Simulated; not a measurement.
Runs of the program on LaTe. It takes space group Fm-3m (No. 225, cubic). The conventional cell has a = 6.436 Å, b = 6.436 Å, c = 6.436 Å, α = 90.00°, β = 90.00°, γ = 90.00°. La (site symmetry m-3m) has 6 Te at 3.22 Å as nearest neighbours. Te (site symmetry m-3m) is surrounded by 6 La at 3.22 Å.

| task | level | potentials or basis | spin | cell | k mesh | cutoff (eV) | smearing | gap on the mesh (eV) | pressure (GPa) | relaxed volume (Å³/atom) |
| --- | --- | --- | --- | --- | --- | --- | --- | --- | --- | --- |
| single point | RPBE | all-electron LAPW, scalar-relativistic | off | as given | 7 × 7 × 7 | 164 | gaussian 0.02 eV | none | 2.9 | - |
| relaxation of cell and atoms | BLYP+D3(BJ) | all-electron LAPW, scalar-relativistic | off | relaxed | 7 × 7 × 7 | - | fermi-dirac 0.05 eV | - | 0.0 | 33.03 |
| band structure | LDA | all-electron LAPW, relativistic spinors | SOC, no magnetisation | as given | 5 × 5 × 5 | 163 | fermi-dirac 0.05 eV | - | (b) | - |
| relaxation of cell and atoms | RPBE+D4 | all-electron LAPW, scalar-relativistic | off | relaxed | 7 × 7 × 7 | - | fermi-dirac 0.05 eV | - | 0.0 | 32.93 |
| relaxation of cell and atoms | LDA | all-electron LAPW, scalar-relativistic | off | relaxed | 7 × 7 × 7 | - | fermi-dirac 0.05 eV | - | 0.0 | 31.95 |
| single point | RPBE | all-electron LAPW, scalar-relativistic | off | as given | 7 × 7 × 7 | 164 | gaussian 0.1 eV | none | 2.9 | - |
| relaxation of cell and atoms | PBEsol+D3(BJ) | all-electron LAPW, scalar-relativistic | off | relaxed | 7 × 7 × 7 | - | fermi-dirac 0.05 eV | - | 0.0 | 31.37 |
| band structure | PBEsol | all-electron LAPW, relativistic spinors | SOC, no magnetisation | as given | 5 × 5 × 5 | 164 | fermi-dirac 0.05 eV | - | -1.2 | - |
| band structure | PBEsol | all-electron LAPW, scalar-relativistic | off | as given | 7 × 7 × 7 | 163 | fermi-dirac 0.05 eV | - | -1.2 | - |
| relaxation of cell and atoms | BLYP | all-electron LAPW, scalar-relativistic | off | relaxed | 7 × 7 × 7 | - | fermi-dirac 0.05 eV | - | 0.0 | (a) |
| relaxation of cell and atoms | revPBE | all-electron LAPW, scalar-relativistic | off | relaxed | 7 × 7 × 7 | - | fermi-dirac 0.05 eV | - | 0.0 | 34.84 |

Alike in all rows: basis error allowed 0.001 eV/atom.

Fill in the values left out.

(a) 36.43; (b) -2.6.

Caveats: the k mesh is thin for a metal, which can move the energy by tens of meV per atom (some runs); spin-orbit coupling is left out, which moves the levels of the heavy elements (some runs).

A k mesh can miss the band edges, and rows without SOC leave out spin-orbit coupling on La, Te.

A gap of «none» marks a metal or a gap under the smearing width.

Runs at the PBE level aren't shown here.

Cost: 11 timed runs behind this (inputs of 2 atoms) needed 4.4 to 48 s of wall time each (median 13 s), on 2 threads of various Arm Neoverse and Intel Xeon processors. Of these: RPBE single point (2 runs), 4.4 to 5.1 s each; revPBE cell relaxation, 11 s; RPBE+D4 cell relaxation, 13 s; BLYP cell relaxation, 16 s; PBEsol+D3(BJ) cell relaxation, 19 s; LDA band structure with spin-orbit coupling, 48 s. Launch command: `dft run input.yaml --threads 2 --pin off --max-ram 6144MiB --backend cpu --events-out ev --progress --plain --runs-dir out`. The times give a sense of scale, and aren't a controlled comparison. The hosts were shared with other jobs. The program was a development build.
